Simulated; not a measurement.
GdZn:

```
Gd Zn
1.0
     3.61800    0.00000    0.00000
     0.00000    3.61800    0.00000
     0.00000    0.00000    3.61800
Gd Zn
1 1
Cartesian
  0.0000 0.0000 0.0000
  1.8090 1.8090 1.8090
```

Base run:

```yaml
Program: an electronic-structure code
Functional: PBEsol
Potentials_or_basis: all-electron LAPW, inner shells corrected to Dirac's equation
Cutoff: 197 eV (chosen from the basis error)
Basis_error_allowed: 0.001 eV/atom
k_mesh: 7 × 7 × 7
Occupations: fermi-dirac, width 0.05 eV
Spin: collinear spin, ferromagnetic start
Starting_moments: "[7.0, 0.0] μB"
```

Its results: pressure -3.7 GPa; net moment 7.43 μB per cell; site moments Gd +7.22; Zn +0.04 μB.

Q: The run is repeated on the same cell with these changes: potentials or basis from all-electron LAPW, inner shells corrected to Dirac's equation to all-electron LAPW, non-relativistic. What comes out?

A: Pressure 2.2 GPa; net moment 6.55 μB per cell; site moments Gd +6.49; Zn +0.00 μB.

Caveats: an open f shell can end in a state above the lowest; relativity is left out, which matters for the heavier elements (some runs).

Run times: of two timed runs behind this (PBEsol band structure; inputs of 2 atoms), the shorter took 37 s of wall time and the longer 54 s, on 2 threads of Intel Xeon at 2.5 GHz (Skylake/Cascade Lake). The hosts were shared, and the program was a development build.
